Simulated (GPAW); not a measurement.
# GaP (F-43m) in GPAW: a series of runs, part 2 of 3

GPAW 26.7.0. The steps go on from the part before.

## 3. Equation of state, M06-L

The input, run.py:

```python
from ase.eos import EquationOfState
from ase.io import Trajectory
from ase.spacegroup import crystal
from ase.units import GPa
from gpaw import GPAW, PW

# Ga 4a
# P 4c
atoms = crystal(['Ga', 'P'],
                basis=[[0.0, 0.0, 0.0],
                       [0.25, 0.25, 0.25]],
                spacegroup=216, setting=1,  # F-43m
                cellpar=[5.4505, 5.4505, 5.4505, 90.0, 90.0, 90.0],
                primitive_cell=True)

traj = Trajectory('eos.traj', 'w')
volumes, energies = [], []
for x in [0.94, 0.96, 0.98, 1.0, 1.02, 1.04, 1.06]:
    a = atoms.copy()
    a.set_cell(atoms.cell * x**(1 / 3), scale_atoms=True)
    calc = GPAW(mode=PW(600),
                xc='M06-L',
                kpts={'size': (8, 8, 8), 'gamma': True},
                occupations={'name': 'fermi-dirac', 'width': 0.05},
                nbands=11,
                convergence={'density': 1e-05, 'energy': 1e-05},
                maxiter=150,
                txt=f'eos-{x:.2f}.txt')
    a.calc = calc
    energies.append(a.get_potential_energy(force_consistent=True))
    volumes.append(a.get_volume())
    p = -a.get_stress()[:3].mean() / GPa
    calc.write(f'eos-{x:.2f}.gpw')
    traj.write(a)
    print(f'{x:.2f} {volumes[-1]:10.4f} A^3 {energies[-1]:14.6f} eV {p:9.3f} GPa', flush=True)

v0, e0, B = EquationOfState(volumes, energies, eos='birchmurnaghan').fit()
print(f'V0 = {v0:.4f} A^3, E0 = {e0:.6f} eV, B0 = {B / GPa:.2f} GPa')
```

Potentials or basis: GPAW PAW data sets (gpaw-data 1.2.1), pw.

Run with:

```
> OMP_NUM_THREADS=1 python run.py
```

The log of the run:

```text
__  _  _
 | _ |_)|_||  |
 |__||  | ||/\| - 26.7.0

Input parameters:
  mode=PW(ecut=600.0),
  convergence={'density': 1e-05, 'energy': 1e-05},
  kpts=MonkhorstPack(size=(8, 8, 8), gamma=True),
  maxiter=150,
  nbands=11,
  occupations=Occupations(name='fermi-dirac', width=0.05),
  xc=XC(name='M06-L')

Diagonalizing LCAO Hamiltonian
Converting LCAO to pw mode

           P

       Ga

Atoms  # Å, Bohr magnetons
|   | symbol |        x |        y |        z |    initial magnetic moments |
|---|--------|----------|----------|----------|-----------------------------|
| 0 |     Ga | 0.000000 | 0.000000 | 0.000000 | ( 0.0000,  0.0000,  0.0000) |
| 1 |      P | 1.334809 | 1.334809 | 1.334809 | ( 0.0000,  0.0000,  0.0000) |

Unit cell  # Å
| periodic |        x |        y |        z |  lengths |    angles |
|----------|----------|----------|----------|----------|-----------|
|      yes | 0.000000 | 2.669617 | 2.669617 | 3.775409 | 60.000000 |
|      yes | 2.669617 | 0.000000 | 2.669617 | 3.775409 | 60.000000 |
|      yes | 2.669617 | 2.669617 | 0.000000 | 3.775409 | 60.000000 |

Number of symmetries: 24
Symmetry operations  # r_c * U_cc + t_c -> r_c
|    | kind |            matrix            |
|----|------|------------------------------|
|  0 |  E   |  1, 0, 0,  0, 1, 0,  0, 0, 1 |
|  1 |  σ   |  1, 0, 0,  0, 0, 1,  0, 1, 0 |
|  2 |  σ   |  1, 0,-1,  0, 1,-1,  0, 0,-1 |
|  3 |  C3  |  1, 0,-1,  0, 0,-1,  0, 1,-1 |
|  4 |  C3  |  1,-1, 0,  0,-1, 1,  0,-1, 0 |
[... 157 lines left out ...]
|iter:   5| |  -18.368141 | -1.79 | -0.70 |
|iter:   6| |  -18.226105 | -1.61 | -0.82 |
|iter:   7| |  -18.239469 | -1.70 | -1.01 |
|iter:   8| |  -18.277910 | -2.18 | -1.28 |
|iter:   9| |  -18.305903 | -2.93 | -1.56 |
|iter:  10| |  -18.321094 | -3.92 | -1.80 |
|iter:  11| |  -18.323892 | -4.49 | -1.86 |
|iter:  12| |  -18.345910 | -3.13 | -1.90 |
|iter:  13| |  -18.388755 | -2.83 | -2.17 |
|iter:  14| |  -18.392066 | -2.97 | -2.75 |
|iter:  15| |  -18.395408 | -3.89 | -3.08 |
|iter:  16| |  -18.393627 | -3.83 | -3.34 |
|iter:  17| |  -18.393241 | -3.83 | -3.51 |
|iter:  18| |  -18.392811 | -4.27 | -3.49 |
|iter:  19| |  -18.392900 | -4.57 | -3.97 |
|iter:  20| |  -18.392712 | -5.14 | -3.91 |
|iter:  21| |  -18.392723 | -6.69 | -4.57 |
|iter:  22| |  -18.392710c| -6.35 | -4.47 |
|iter:  23| |  -18.392710c| -7.21 | -5.08c|
|iter:  24| |  -18.392710c| -8.34c| -5.37c|

Converged in 24 steps
Energy contributions relative to reference atoms: (reference = -62187.585188)

Energy contributions:
  Kinetic:          24.681757
  Coulomb:         -20.259076
  Zero:              0.011968
  External:          0.000000
  Xc:              -22.827358
  Entropy:          -0.000000
  Spinorbit:         0.000000
  ----------------------------
  Free energy:     -18.392710
  Extrapolated:    -18.392710

dipole moment: (-16.671352, -16.671352, -16.671352)  # |e|*Ang

Fermi level: 6.411
Eigenvalues  # (at kpt = [0.000, 0.000, 0.000])
| band index |      eig [eV] | occ [0-2] |
|------------|---------------|-----------|
|          0 |        -7.809 |     2.000 |
|          1 |         5.546 |     2.000 |
|          2 |         5.546 |     2.000 |
|          3 |         5.546 |     2.000 |
|          4 |         8.482 |     0.000 |
|          5 |         9.937 |     0.000 |
|          6 |         9.937 |     0.000 |
|          7 |         9.937 |     0.000 |
|          8 |        14.780 |     0.000 |
|          9 |        15.700 |     0.000 |
|         10 |        15.700 |     0.000 |

Gap: 1.742 eV
Transition (v -> c):
  (s=0, k=0, n=3, [0.00, 0.00, 0.00]) -> (s=0, k=24, n=4, [0.50, 0.50, 0.00])
Direct/indirect transitions are different
Direct gap: 2.936 eV
Transition at: (s=0, k=0, n=3, [0.00, 0.00, 0.00])

Stress tensor  # eV/Ang^3
|         x |         y |         z |
|-----------|-----------|-----------|
| -0.066349 |  0.000000 |  0.000000 |
|  0.000000 | -0.066349 |  0.000000 |
|  0.000000 |  0.000000 | -0.066349 |

# Writing to eos-0.94.gpw (mode='')
```

stdout:

```text
0.94    38.0519 A^3     -18.392710 eV    10.630 GPa
0.96    38.8616 A^3     -18.439610 eV     7.844 GPa
0.98    39.6712 A^3     -18.473132 eV     5.342 GPa
1.00    40.4808 A^3     -18.494679 eV     3.095 GPa
1.02    41.2904 A^3     -18.505428 eV     1.078 GPa
1.04    42.1000 A^3     -18.506493 eV    -0.732 GPa
1.06    42.9096 A^3     -18.498906 eV    -2.353 GPa
V0 = 41.7879 A^3, E0 = -18.507170 eV, B0 = 92.41 GPa
```

Hardware: 1 thread of Arm Neoverse V1, shared host.

Results:

```
Equilibrium volume : 20.89 Å³/atom (rough: see the caveat)
Bulk modulus       : 92 GPa (rough)
```

Energy against volume, from the lowest point:
| volume (Å³/atom) | energy (meV/atom) |
| --- | --- |
| 19.026 | 56.89 |
| 19.431 | 33.44 |
| 19.836 | 16.68 |
| 20.240 | 5.91 |
| 20.645 | 0.53 |
| 21.050 | 0.00 |
| 21.455 | 3.79 |

Caveat: the data sets keep Ga 3d, Li 1s and Be 1s frozen, and some such compounds lay over 1.5 % in volume off other programs; the PAW data sets were made with another functional, which shifts forces and pressure a little.

## 4. Equation of state, optPBE-vdW

The input, run.py:

```python
from ase.eos import EquationOfState
from ase.io import Trajectory, read
from ase.units import GPa
from gpaw import GPAW, PW

atoms = read('GaP.cif')

traj = Trajectory('eos.traj', 'w')
volumes, energies = [], []
for x in [0.94, 0.96, 0.98, 1.0, 1.02, 1.04, 1.06]:
    a = atoms.copy()
    a.set_cell(atoms.cell * x**(1 / 3), scale_atoms=True)
    calc = GPAW(mode=PW(600),
                xc={'name': 'optPBE-vdW', 'backend': 'libvdwxc'},
                kpts={'size': (8, 8, 8), 'gamma': True},
                occupations={'name': 'fermi-dirac', 'width': 0.05},
                nbands=11,
                convergence={'density': 1e-05, 'energy': 1e-05},
                maxiter=150,
                txt=f'eos-{x:.2f}.txt')
    a.calc = calc
    energies.append(a.get_potential_energy(force_consistent=True))
    volumes.append(a.get_volume())
    calc.write(f'eos-{x:.2f}.gpw')
    traj.write(a)
    print(f'{x:.2f} {volumes[-1]:10.4f} A^3 {energies[-1]:14.6f} eV', flush=True)

v0, e0, B = EquationOfState(volumes, energies, eos='birchmurnaghan').fit()
print(f'V0 = {v0:.4f} A^3, E0 = {e0:.6f} eV, B0 = {B / GPa:.2f} GPa')
```

The input, GaP.cif:

```cif
data_GaP
_cell_length_a 3.85408551
_cell_length_b 3.85408551
_cell_length_c 3.85408551
_cell_angle_alpha 60.00000000
_cell_angle_beta 60.00000000
_cell_angle_gamma 60.00000000
_space_group_name_H-M_alt 'P1'
_space_group_name_Hall 'P 1'
_space_group_IT_number 1
loop_
_space_group_symop_operation_xyz
'x,y,z'
loop_
_atom_site_label
_atom_site_type_symbol
_atom_site_symmetry_multiplicity
_atom_site_Wyckoff_symbol
_atom_site_fract_x
_atom_site_fract_y
_atom_site_fract_z
_atom_site_occupancy
Ga1 Ga 1 a 0.0000000000 0.0000000000 0.0000000000 1
P1 P 1 a 0.7500000000 0.7500000000 0.7500000000 1
```

Potentials or basis: GPAW PAW data sets (gpaw-data 1.2.1), pw.

Run with:

```
> OMP_NUM_THREADS=1 python run.py
```

The log of the run:

```text
__  _  _
 | _ |_)|_||  |
 |__||  | ||/\| - 26.7.0

Input parameters:
  mode=PW(ecut=600.0),
  convergence={'density': 1e-05, 'energy': 1e-05},
  kpts=MonkhorstPack(size=(8, 8, 8), gamma=True),
  maxiter=150,
  nbands=11,
  occupations=Occupations(name='fermi-dirac', width=0.05),
  xc=XC(name='optPBE-vdW', backend='libvdwxc')

Diagonalizing LCAO Hamiltonian
Converting LCAO to pw mode

                       P

       Ga

Atoms  # Å, Bohr magnetons
|   | symbol |        x |        y |        z |    initial magnetic moments |
|---|--------|----------|----------|----------|-----------------------------|
| 0 |     Ga | 0.000000 | 0.000000 | 0.000000 | ( 0.0000,  0.0000,  0.0000) |
| 1 |      P | 5.702995 | 3.292626 | 2.328238 | ( 0.0000,  0.0000,  0.0000) |

Unit cell  # Å
| periodic |        x |        y |        z |  lengths |    angles |
|----------|----------|----------|----------|----------|-----------|
|      yes | 3.801997 | 0.000000 | 0.000000 | 3.801997 | 60.000000 |
|      yes | 1.900998 | 3.292626 | 0.000000 | 3.801997 | 60.000000 |
|      yes | 1.900998 | 1.097542 | 3.104317 | 3.801997 | 60.000000 |

Number of symmetries: 24
Symmetry operations  # r_c * U_cc + t_c -> r_c
|    | kind |            matrix            |
|----|------|------------------------------|
|  0 |  E   |  1, 0, 0,  0, 1, 0,  0, 0, 1 |
|  1 |  σ   |  1, 0, 0,  0, 0, 1,  0, 1, 0 |
|  2 |  σ   |  1, 0,-1,  0, 1,-1,  0, 0,-1 |
|  3 |  C3  |  1, 0,-1,  0, 0,-1,  0, 1,-1 |
[... 134 lines left out ...]

occupation numbers:
  Fermi-Dirac:
    width: 0.0500  # eV

poisson solver:
  ecut: 4800.0  # eV

xc functional:
  name: vdW-optPBE with libvdwxc
  Mode: serial
  Semilocal: GGA_X_OPTPBE_VDW+LDA_C_PW with 2 nearest neighbor stencil
  Corresponding non-local functional: vdW-DF
  Local blocksize: 48 x 48 x 48
  PAW datasets: PBE

convergence criteria:
- Maximum integral of absolute [dens]ity change: 1e-05 electrons / valence electron
- Maximum [total energy] change in last 3 cyles: 1e-05 eV / valence electron
- Maximum integral of absolute [eigenst]ate change: 4e-08 eV^2 / valence electron
maximum number of iterations: 150

SCF iterations
|iter     | |      energy | eigst |  dens |
|---------|-|-------------|-------|-------|
|iter:   1| |  -32.634121 | -0.24 |       |
|iter:   2| |  -32.595156 | -2.33 | -0.82 |
|iter:   3| |  -32.429868 | -1.78 | -0.86 |
|iter:   4| |  -32.431312 | -3.42 | -1.50 |
|iter:   5| |  -32.431709 | -4.37 | -2.02 |
|iter:   6| |  -32.431758 | -5.50 | -2.80 |
|iter:   7| |  -32.431759c| -7.10 | -3.69 |
|iter:   8| |  -32.431760c| -8.26c| -4.16 |
|iter:   9| |  -32.431760c| -8.86c| -5.38c|

Converged in 9 steps
Energy contributions relative to reference atoms: (reference = -62187.585188)

Energy contributions:
  Kinetic:          32.023086
  Coulomb:         -27.835141
  Zero:             -0.008150
  External:          0.000000
  Xc:              -36.611554
  Entropy:          -0.000000
  Spinorbit:         0.000000
  ----------------------------
  Free energy:     -32.431760
  Extrapolated:    -32.431760

dipole moment: (-15.017155, -8.670159, -6.130728)  # |e|*Ang

Fermi level: 6.190
Eigenvalues  # (at kpt = [0.000, 0.000, 0.000])
| band index |      eig [eV] | occ [0-2] |
|------------|---------------|-----------|
|          0 |        -7.350 |     2.000 |
|          1 |         5.382 |     2.000 |
|          2 |         5.382 |     2.000 |
|          3 |         5.382 |     2.000 |
|          4 |         7.663 |     0.000 |
|          5 |         9.345 |     0.000 |
|          6 |         9.345 |     0.000 |
|          7 |         9.345 |     0.000 |
|          8 |        14.585 |     0.000 |
|          9 |        15.156 |     0.000 |
|         10 |        15.156 |     0.000 |

Gap: 1.659 eV
Transition (v -> c):
  (s=0, k=0, n=3, [0.00, 0.00, 0.00]) -> (s=0, k=24, n=4, [0.50, 0.50, 0.00])
Direct/indirect transitions are different
Direct gap: 2.282 eV
Transition at: (s=0, k=0, n=3, [0.00, 0.00, 0.00])
# Writing to eos-0.96.gpw (mode='')
```

eos-0.94.txt:

```text
SCF iterations
|iter     | |      energy | eigst |  dens |
|---------|-|-------------|-------|-------|
|iter:   1| |  -32.580485 | -0.23 |       |
|iter:   2| |  -32.541044 | -2.32 | -0.82 |
|iter:   3| |  -32.370326 | -1.77 | -0.85 |
|iter:   4| |  -32.371748 | -3.39 | -1.50 |
[... 32 lines left out ...]
|          5 |         9.574 |     0.000 |
|          6 |         9.574 |     0.000 |
|          7 |         9.574 |     0.000 |
|          8 |        14.925 |     0.000 |
|          9 |        15.417 |     0.000 |
|         10 |        15.417 |     0.000 |

Gap: 1.614 eV
Transition (v -> c):
  (s=0, k=0, n=3, [0.00, 0.00, 0.00]) -> (s=0, k=24, n=4, [0.50, 0.50, 0.00])
Direct/indirect transitions are different
Direct gap: 2.467 eV
Transition at: (s=0, k=0, n=3, [0.00, 0.00, 0.00])
# Writing to eos-0.94.gpw (mode='')
```

Hardware: 1 thread of Arm Neoverse V1, shared host.

What came out:

```yaml
Equilibrium_volume: "21.64 Å³/atom (rough: see the caveat)"
Bulk_modulus: 78 GPa (rough)
```

Energy against volume, from the lowest point:
```tsv
volume (Å³/atom)	energy (meV/atom)
19.026	95.32
19.431	65.56
19.836	42.06
20.240	24.25
20.645	11.65
21.050	3.72
21.455	0.00
```

Caveat: the data sets keep Ga 3d, Li 1s and Be 1s frozen, and some such compounds lay over 1.5 % in volume off other programs; the minimum lies near or beyond the end of the volumes run; the PAW data sets were made with another functional, which shifts forces and pressure a little.

(Continued in part 3 of 3.)
